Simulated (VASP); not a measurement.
# AgI (database structure): a PBE single-point calculation in VASP

INCAR

```
ISMEAR = -1
SIGMA = 0.02
PREC = Accurate
ISIF = 2
NSW = 0
GGA = PE
ENCUT = 520
LREAL = .FALSE.
EDIFF = 1E-7
LCHARG = .FALSE.
LWAVE = .FALSE.
LASPH = .TRUE.
NELM = 120
NBANDS = 16
IBRION = -1
```

KPOINTS

```
KPOINTS created by Atomic Simulation Environment
0
Gamma
8 8 8
0 0 0
```

KPOINTS_OPT

```
special points
8
Reciprocal
0.0000000000 0.0000000000 0.0000000000 1
0.5000000000 0.0000000000 0.5000000000 1
0.6250000000 0.2500000000 0.6250000000 1
0.3750000000 0.3750000000 0.7500000000 1
0.5000000000 0.5000000000 0.5000000000 1
0.5000000000 0.2500000000 0.7500000000 1
0.0000000000 0.0000000000 0.5000000000 1
0.0000000000 0.5000000000 0.5000000000 1
```

POSCAR

```
Ag I
 1.0000000000000000
    -0.0000000000000000    3.0625565718549876    3.0625565718549876
     3.0625565718549876   -0.0000000000000000    3.0625565718549876
     3.0625565718549876    3.0625565718549876   -0.0000000000000000
 Ag  I
   1   1
Cartesian
 -0.0000000000000000  0.0000000000000000 -0.0000000000000000
  3.0625565718549876  3.0625565718549876  3.0625565718549876
```

VASP ran with the recommended PBE PAW datasets (18 valence electrons in the cell).

Command

```
mpirun -np 1 vasp_std
```

OSZICAR

```
N       E                     dE             d eps       ncg     rms          rms(c)
DAV:   1     0.884085793584E+02    0.88409E+02   -0.78432E+03   944   0.965E+02
DAV:   2    -0.171510289421E+01   -0.90124E+02   -0.83494E+02  1152   0.198E+02
DAV:   3    -0.465569599981E+01   -0.29406E+01   -0.29355E+01  1160   0.368E+01
DAV:   4    -0.469188594756E+01   -0.36190E-01   -0.36189E-01  1344   0.397E+00
DAV:   5    -0.469237575673E+01   -0.48981E-03   -0.48981E-03  1192   0.358E-01    0.516E+00
DAV:   6    -0.460105743458E+01    0.91318E-01   -0.21138E-01  1104   0.654E+00    0.380E+00
DAV:   7    -0.459932053966E+01    0.17369E-02   -0.39658E-02   976   0.124E+00    0.152E+00
DAV:   8    -0.459932315458E+01   -0.26149E-05   -0.29548E-03  1216   0.492E-01    0.312E-01
DAV:   9    -0.459937064256E+01   -0.47488E-04   -0.36525E-04  1104   0.222E-01    0.719E-02
DAV:  10    -0.459937021109E+01    0.43147E-06   -0.23668E-05  1184   0.604E-02    0.209E-02
DAV:  11    -0.459937829288E+01   -0.80818E-05   -0.19185E-05  1080   0.361E-02    0.185E-02
DAV:  12    -0.459937748475E+01    0.80813E-06   -0.17638E-06  1024   0.126E-02    0.113E-02
DAV:  13    -0.459937743911E+01    0.45640E-07   -0.20401E-07  1184   0.278E-03
   1 F= -.45993774E+01 E0= -.45993774E+01  d E =-.587718E-09
       N       E                     dE             ncg
DAV:   1     0.116101335119E+04   -0.32399E+04      256
DAV:   2     0.453416296125E+03   -0.70760E+03      296
DAV:   3     0.433536999301E+03   -0.19879E+02      352
DAV:   4     0.433307712304E+03   -0.22929E+00      368
DAV:   5     0.433306541926E+03   -0.11704E-02      360
DAV:   6     0.433306511036E+03   -0.30890E-04      336
DAV:   7     0.433306510080E+03   -0.95619E-06      352
DAV:   8     0.433306510047E+03   -0.32506E-07      272
```

From OUTCAR

```
k-points           NKPTS =     29   k-points in BZ     NKDIM =     29   number of bands    NBANDS=     16

   NELECT =      18.0000    total number of electrons

   dimension x,y,z NGX =    32 NGY =   32 NGZ =   32
   dimension x,y,z NGXF=    64 NGYF=   64 NGZF=   64

  energy-cutoff  :      520.00
  volume of cell :       57.45
      direct lattice vectors                 reciprocal lattice vectors
     0.000000000  3.062556572  3.062556572    -0.163262290  0.163262290  0.163262290
     3.062556572  0.000000000  3.062556572     0.163262290 -0.163262290  0.163262290
     3.062556572  3.062556572  0.000000000     0.163262290  0.163262290 -0.163262290

 k-points in reciprocal lattice and weights: KPOINTS created by Atomic Simulation Env
   0.00000000  0.00000000  0.00000000       0.002
   0.12500000  0.00000000  0.00000000       0.016
   0.25000000  0.00000000  0.00000000       0.016
   0.37500000  0.00000000  0.00000000       0.016
   0.50000000  0.00000000  0.00000000       0.008
   0.12500000  0.12500000  0.00000000       0.012
   0.25000000  0.12500000  0.00000000       0.047
   0.37500000  0.12500000  0.00000000       0.047
   ...

 E-fermi :   5.1445

 k-point     1 :       0.0000    0.0000    0.0000
  band No.  band energies     occupation
      1      -8.1127      2.00000
      2       1.5956      2.00000
      3       1.5956      2.00000
      4       1.6411      2.00000
      5       1.6411      2.00000
      6       1.6411      2.00000
      7       3.4656      2.00000
      8       3.4656      2.00000
      9       3.4656      2.00000
     10       5.8012      0.00000
     11      12.9349      0.00000
     12      12.9349      0.00000
     13      12.9349      0.00000
     14      14.0769      0.00000
     15      14.2232      0.00000
     16      14.2232      0.00000

 k-point     2 :       0.1250    0.0000    0.0000
  band No.  band energies     occupation
      1      -8.0373      2.00000
      2       1.4146      2.00000
      3       1.4146      2.00000
      4       1.5274      2.00000
      5       1.6668      2.00000
      6       1.6668      2.00000
      7       2.7770      2.00000
      8       3.7051      2.00000
      9       3.7051      2.00000
     10       6.6667      0.00000
     11      11.8656      0.00000
     12      12.5940      0.00000
     13      12.5940      0.00000
     14      13.6750      0.00000
     15      13.6750      0.00000
     16      13.9325      0.00000

 k-point     3 :       0.2500    0.0000    0.0000
  band No.  band energies     occupation
      1      -7.8431      2.00000
      2       0.8969      2.00000
      3       1.0770      2.00000
      4       1.0770      2.00000
      5       1.7400      2.00000
      6       1.7400      2.00000
      7       2.2314      2.00000
      8       4.1875      2.00000
      9       4.1875      2.00000
     10       7.8514      0.00000
     11      10.8642      0.00000
     12      11.4176      0.00000
     13      11.4176      0.00000
     14      13.7923      0.00000
     15      14.2077      0.00000
     16      14.2077      0.00000

 k-point     4 :       0.3750    0.0000    0.0000
  band No.  band energies     occupation
      1      -7.6277      2.00000
      2       0.1063      2.00000
      3       0.8169      2.00000
      4       0.8169      2.00000
      5       1.8157      2.00000
      6       1.8157      2.00000
      7       2.1727      2.00000
      8       4.6177      2.00000
      9       4.6177      2.00000
     10       8.2271      0.00000
     11      10.4929      0.00000
     12      10.4929      0.00000
     13      10.6658      0.00000
     14      14.4296      0.00000
     15      15.2799      0.00000
     16      15.2799      0.00000

 k-point     5 :       0.5000    0.0000    0.0000
  band No.  band energies     occupation
      1      -7.5309      2.00000
      2      -0.2109      2.00000
      3       0.7228      2.00000
      4       0.7228      2.00000
      5       1.8477      2.00000
      6       1.8477      2.00000
      7       2.1820      2.00000
      8       4.7932      2.00000
      9       4.7932      2.00000
     10       8.1682      0.00000
     11      10.1473      0.00000
     12      10.1473      0.00000
     13      10.7413      0.00000
     14      15.3576      0.00000
     15      16.1399      0.00000
     16      16.1399      0.00000

 k-point     6 :       0.1250    0.1250    0.0000
  band No.  band energies     occupation
      1      -8.0143      2.00000
      2       1.1541      2.00000
      3       1.6120      2.00000
      4       1.6135      2.00000
      5       1.6155      2.00000
      6       1.6155      2.00000
      7       3.1906      2.00000
      8       3.3945      2.00000
      9       3.3945      2.00000
     10       6.9977      0.00000
     11      11.7333      0.00000
     12      11.9954      0.00000
     13      12.6778      0.00000
     14      12.6778      0.00000
     15      15.2036      0.00000
     16      15.2036      0.00000

 k-point     7 :       0.2500    0.1250    0.0000
  band No.  band energies     occupation
      1      -7.8648      2.00000
      2       0.7665      2.00000
      3       1.3513      2.00000
      4       1.3830      2.00000
      5       1.6721      2.00000
      6       1.7368      2.00000
      7       2.4804      2.00000
      8       3.5457      2.00000
      9       3.9251      2.00000
     10       7.9591      0.00000
     11      10.4425      0.00000
     12      11.3974      0.00000
     13      12.2762      0.00000
     14      13.0872      0.00000
     15      15.0956      0.00000
     16      15.1593      0.00000

 k-point     8 :       0.3750    0.1250    0.0000
  band No.  band energies     occupation
      1      -7.6609      2.00000
      2       0.3260      2.00000
      3       0.9306      2.00000
      4       1.0200      2.00000
      5       1.7500      2.00000
      6       1.8252      2.00000
      7       2.2025      2.00000
      8       3.9688      2.00000
      9       4.2961      2.00000
     10       8.4306      0.00000
     11       9.5974      0.00000
     12      11.4259      0.00000
     13      11.4887      0.00000
     14      13.6711      0.00000
     15      15.4712      0.00000
     16      15.8842      0.00000

 k-point     9 :       0.5000    0.1250    0.0000
  band No.  band energies     occupation
      1      -7.5239      2.00000
      2      -0.0329      2.00000
      3       0.7540      2.00000
      4       0.7998      2.00000
      5       1.8212      2.00000
      6       1.8567      2.00000
      7       2.1709      2.00000
      8       4.2557      2.00000
      9       4.4325      2.00000
     10       8.5517      0.00000
     11       9.2451      0.00000
     12      10.7195      0.00000
     13      11.8767      0.00000
     14      14.4984      0.00000
     15      16.2568      0.00000
     16      16.5808      0.00000

 k-point    10 :      -0.3750    0.1250    0.0000
  band No.  band energies     occupation
      1      -7.5531      2.00000
      2       0.0286      2.00000
      3       0.7513      2.00000
      4       0.8711      2.00000
      5       1.8230      2.00000
      6       1.8396      2.00000
      7       2.1843      2.00000
      8       3.9208      2.00000
      9       4.7307      2.00000
     10       8.7962      0.00000
     11       9.3125      0.00000
     12      10.4678      0.00000
     13      11.7475      0.00000
     14      14.9449      0.00000
     15      15.0086      0.00000
     16      16.6677      0.00000

 k-point    11 :      -0.2500    0.1250    0.0000
  band No.  band energies     occupation
      1      -7.7262      2.00000
      2       0.4919      2.00000
      3       0.8739      2.00000
      4       1.2028      2.00000
      5       1.7516      2.00000
      6       1.7961      2.00000
      7       2.2813      2.00000
      8       3.5067      2.00000
      9       4.6669      2.00000
     10       8.6239      0.00000
     11       9.9757      0.00000
     12      10.8466      0.00000
     13      11.3544      0.00000
     14      13.8575      0.00000
     15      14.8312      0.00000
     16      15.8978      0.00000

 k-point    12 :      -0.1250    0.1250    0.0000
  band No.  band energies     occupation
      1      -7.9241      2.00000
      2       1.0760      2.00000
      3       1.1261      2.00000
      4       1.4831      2.00000
      5       1.6888      2.00000
      6       1.7207      2.00000
      7       2.5873      2.00000
      8       3.3178      2.00000
      9       4.2463      2.00000
     10       7.6072      0.00000
     11      11.2379      0.00000
     12      11.4959      0.00000
     13      11.8015      0.00000
     14      13.2262      0.00000
     15      14.6949      0.00000
     16      14.8400      0.00000

 ...

  Total        0.1919051      0.1919051      0.1919051     -0.0000000     -0.0000000      0.0000000
  in kB        5.3519826      5.3519826      5.3519826     -0.0000000     -0.0000000      0.0000000
  external PRESSURE =       5.3519826 kB  Pullay stress =       0.0000000 kB

 POSITION                                       TOTAL-FORCE (eV/Angst)
 -----------------------------------------------------------------------------------
      0.00000      0.00000      0.00000         0.000000      0.000000      0.000000
      3.06256      3.06256      3.06256        -0.000000     -0.000000     -0.000000
 -----------------------------------------------------------------------------------
    total drift:                                0.000000     -0.000000     -0.000000

  FREE ENERGIE OF THE ION-ELECTRON SYSTEM (eV)
  ---------------------------------------------------
  free  energy   TOTEN  =        -4.5993774391 eV

  energy  without entropy=       -4.5993774385  energy(sigma->0) =       -4.59937744
```

* gap between bands v and c: 0.68 eV
* least direct gap: 2.34 eV
* pressure: 0.5 GPa

Band v is the last that the valence electrons fill when counted band by band, and c is the next.

The run took about 22 s on one core of a shared host (Intel Xeon Platinum 8488C) and held 0.19 GiB at most.
